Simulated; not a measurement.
Computed with DFT PBE, scalar-relativistic, plane waves, PAW. Settings: cutoff 420 eV, Γ-centred meshes spaced at most about 0.3 Å⁻¹, and about 0.25 Å⁻¹ or finer for metals (2π included), Gaussian smearing. No spin polarisation.

These are static total energies at zero pressure.

Problem. Order these relaxed structures of MoIr3 by energy, lowest first, with the energy over the lowest of them.
A.

```cif
data_structure
_symmetry_space_group_name_H-M 'Fm-3m'
_symmetry_Int_Tables_number 225
_cell_length_a 6.2368
_cell_length_b 6.2368
_cell_length_c 6.2368
_cell_angle_alpha 90.000
_cell_angle_beta 90.000
_cell_angle_gamma 90.000
_cell_volume 242.59
loop_
_atom_site_label
_atom_site_type_symbol
_atom_site_symmetry_multiplicity
_atom_site_Wyckoff_symbol
_atom_site_fract_x
_atom_site_fract_y
_atom_site_fract_z
_atom_site_occupancy
Mo1 Mo 4 a 0.00000 0.00000 0.00000 1
Ir1 Ir 8 c 0.25000 0.75000 0.75000 1
Ir2 Ir 4 b 0.50000 0.00000 0.00000 1
```

B.

```cif
data_structure
_symmetry_space_group_name_H-M 'P-6m2'
_symmetry_Int_Tables_number 187
_cell_length_a 4.2584
_cell_length_b 4.2584
_cell_length_c 4.9786
_cell_angle_alpha 90.000
_cell_angle_beta 90.000
_cell_angle_gamma 120.000
_cell_volume 78.19
loop_
_atom_site_label
_atom_site_type_symbol
_atom_site_symmetry_multiplicity
_atom_site_Wyckoff_symbol
_atom_site_fract_x
_atom_site_fract_y
_atom_site_fract_z
_atom_site_occupancy
Mo1 Mo 1 f 0.66667 0.33333 0.50000 1
Ir1 Ir 1 d 0.33333 0.66667 0.50000 1
Ir2 Ir 2 g 0.00000 0.00000 0.23522 1
```

C.

```cif
data_structure
_symmetry_space_group_name_H-M 'Pm-3m'
_symmetry_Int_Tables_number 221
_cell_length_a 3.8864
_cell_length_b 3.8864
_cell_length_c 3.8864
_cell_angle_alpha 90.000
_cell_angle_beta 90.000
_cell_angle_gamma 90.000
_cell_volume 58.70
loop_
_atom_site_label
_atom_site_type_symbol
_atom_site_symmetry_multiplicity
_atom_site_Wyckoff_symbol
_atom_site_fract_x
_atom_site_fract_y
_atom_site_fract_z
_atom_site_occupancy
Mo1 Mo 1 a 0.00000 0.00000 0.00000 1
Ir1 Ir 3 c 0.00000 0.50000 0.50000 1
```

D.

```cif
data_structure
_symmetry_space_group_name_H-M 'P6_3/mmc'
_symmetry_Int_Tables_number 194
_cell_length_a 5.5365
_cell_length_b 5.5365
_cell_length_c 4.4131
_cell_angle_alpha 90.000
_cell_angle_beta 90.000
_cell_angle_gamma 120.000
_cell_volume 117.15
loop_
_atom_site_label
_atom_site_type_symbol
_atom_site_symmetry_multiplicity
_atom_site_Wyckoff_symbol
_atom_site_fract_x
_atom_site_fract_y
_atom_site_fract_z
_atom_site_occupancy
Mo1 Mo 2 c 0.33333 0.66667 0.25000 1
Ir1 Ir 6 h 0.83359 0.66717 0.25000 1
```

Solution. D (0 meV/atom), C (67 meV/atom), A (657 meV/atom), B (938 meV/atom). Forms: D Ni3Sn (D0_19) type, P6_3/mmc; C Cu3Au (L1_2) type, Pm-3m; A BiF3 (D0_3) type, Fm-3m; B P-6m2. Counting all near atoms (those within 1.25 times the shortest distance at each site; a plus sign parts nearer from farther groups; a slash parts the counts of unlike sites): D has Mo 12, Ir 12; C has Mo 12, Ir 12; A has Mo 8+6, Ir 8+6; B has Mo 3+6, Ir 1+7/3+6. Origin: A, B and C, invented; D, reached from a cell as deposited in COD, among other starts.

Spin–orbit coupling, which can matter for Ir, is left out. Cells relaxed within their symmetry can be saddle points. Some types were kept out of the candidates beforehand, so the set may lack a known form.
